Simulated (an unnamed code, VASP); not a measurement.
# Two plane-wave programs on CsH

```
Cs H
1.0
     0.00000    3.18800    3.18800
     3.18800    0.00000    3.18800
     3.18800    3.18800    0.00000
Cs H
1 1
Cartesian
  0.0000 0.0000 0.0000
  3.1880 3.1880 3.1880
```

Alike in both runs: task single point; functional PBE; k mesh 6 × 6 × 6; occupations gaussian, width 0.1 eV; no spin polarisation.

|  | VASP | unnamed code |
| --- | --- | --- |
| version | VASP 6.6.1 | unnamed code |
| potentials or method | VASP PAW PBE potentials, release 64 (Cs_sv, H) | scalar-relativistic, plane waves, PAW |
| plane-wave cutoff (eV) | 520 | 420 |
| valence electrons in the cell | 10 | 10 |

```tsv
	VASP	unnamed code	unnamed code less VASP
gap on the k mesh at the Fermi level (eV)	2.31	2.33	+0.017
least direct gap on the mesh (eV)	2.31	2.33	+0.017
pressure (GPa)	0.3	0.3	-0.02
```

Caveats: spin-orbit coupling is left out, which moves the levels of the heavy elements. As with any semilocal functional, this PBE gap is likely too small. A k mesh can miss the band edges.

How long it took:

- unnamed code: 0.43 s of wall time on 4 threads of an Arm Neoverse V1, started by `dft run input.yaml --threads 4 --pin off --max-ram 11264MiB --backend cpu --events-out ev --progress --plain --runs-dir out`.

Each run was timed once on a shared host, so it is rough. A time includes anything else that the run computed. The unnamed code was a development build. These times show the scale of the cost.
